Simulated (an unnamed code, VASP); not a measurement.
## Two plane-wave programs on AlAs

```
Al As
1.0
     3.87024    0.01473   -0.06604
    -1.92236    3.35909    0.06605
    -0.10853    0.06269    6.57188
Al As
2 2
Cartesian
  -0.0237 2.2629 0.0218
  1.8762 1.1660 3.2600
  -0.0127 2.2566 2.5121
  1.8659 1.1720 5.7201
```

Alike in both runs: task single point; functional PBEsol; k mesh 9 × 9 × 4; occupations gaussian, width 0.02 eV; no spin polarisation.

|  | VASP | unnamed code |
| --- | --- | --- |
| version | VASP 6.6.1 | unnamed code |
| potentials or method | VASP PAW PBE potentials, release 64 (Al, As) | scalar-relativistic, plane waves, PAW |
| plane-wave cutoff (eV) | 520 | 420 |
| valence electrons in the cell | 16 | 36 |

|  | VASP | unnamed code | unnamed code less VASP |
| --- | --- | --- | --- |
| gap on the k mesh at the Fermi level (eV) | 1.56 | 1.57 | +0.014 |
| least direct gap on the mesh (eV) | 2.08 | 2.08 | +0.001 |
| pressure (GPa) | 6.2 | 5.8 | -0.36 |
| largest component of the traceless stress (GPa) | 4.46 | 4.40 | -0.057 |
| rms of the force components (eV/Å) | 0.569 | 0.561 | -0.0087 |

Atom by atom the forces differ by 0.009 eV/Å (rms over components). The two sets of potentials don't hold the same shells in valence. The unnamed code warned: «near_symmetry_operations_not_taken».

Caveats: the PAW data sets were made with another functional, which shifts forces and pressure a little (VASP); an odd mesh through Γ misses points on the zone boundary, where band edges often lie.

How long it took:

- unnamed code: 52 s of wall time on 1 thread (processor not recorded), started by `dft run input.yaml --threads 1 --pin off --max-ram 1331MiB --backend cpu --events-out ev --progress --plain --runs-dir out`.

Each run was timed once on a shared host, so it is rough. A run may also have computed things that aren't shown. The unnamed code was a development build. These times show the scale of the cost.
